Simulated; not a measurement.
Runs of the program on ZrSe3. The structure is monoclinic, space group P2_1/m (No. 11). Conventional cell: a = 5.411 Å, b = 3.749 Å, c = 9.444 Å, α = 90.00°, β = 97.48°, γ = 90.00°. Zr (site symmetry m) has 8 Se at 2.72 to 2.87 Å as nearest neighbours. Around Se (site symmetry m) lie 1 Se at 2.34 Å. Se (site symmetry m) is surrounded by 1 Se at 2.34 Å. Around Se (site symmetry m) lie 4 Zr at 2.72 to 2.87 Å.

```csv
level,gap on the mesh (eV),pressure (GPa),relaxed volume (Å³/atom)
PBEsol+D3(BJ),none,0.0,(b)
PBEsol,0.31,0.0,23.44
PBEsol+D4,(a),0.0,22.37
PBEsol+D3(BJ)-ATM,none,0.0,21.76
```

Alike in all rows: task relaxation of cell and atoms; potentials or basis built-in PAW; no spin polarisation; cell relaxed; k mesh 5 × 7 × 3; cutoff (eV) 420; smearing fermi-dirac 0.05 eV.

Question: Fill in the values left out.

Answer: (a) 0.11; (b) 21.57.

Caveats: the plane-wave basis is chosen anew once the cell has moved, so the energies of steps on either side of that aren't comparable; the PAW data sets come from PBE, with cores solved anew for the run's functional, which leaves a small shift of forces and pressure; odd divisions of the mesh miss points on the zone boundary, where band edges often lie, so the gap on the mesh can be too wide (some runs); this functional lacks dispersion, which binds the layers, so the pressure and a relaxed spacing across them are unreliable (some runs).

A k mesh can miss the band edges, and the runs leave out spin-orbit coupling on Se, Zr.

A gap of «none» marks a metal or a gap under the smearing width.

Run times: 4 timed runs behind this (inputs of 8 atoms) took 43 to 69 s of wall time each, on 4 threads of Arm Neoverse V2. Among them: PBEsol cell relaxation, 43 s; PBEsol+D4 cell relaxation, 62 s; PBEsol+D3(BJ) cell relaxation, 69 s. Launch command: `dft run input.yaml --threads 4 --pin off --max-ram 11264MiB --backend cpu --events-out ev --progress --plain --runs-dir out`. This isn't a like-for-like benchmark. The hosts were shared with other jobs. The program was a development build.
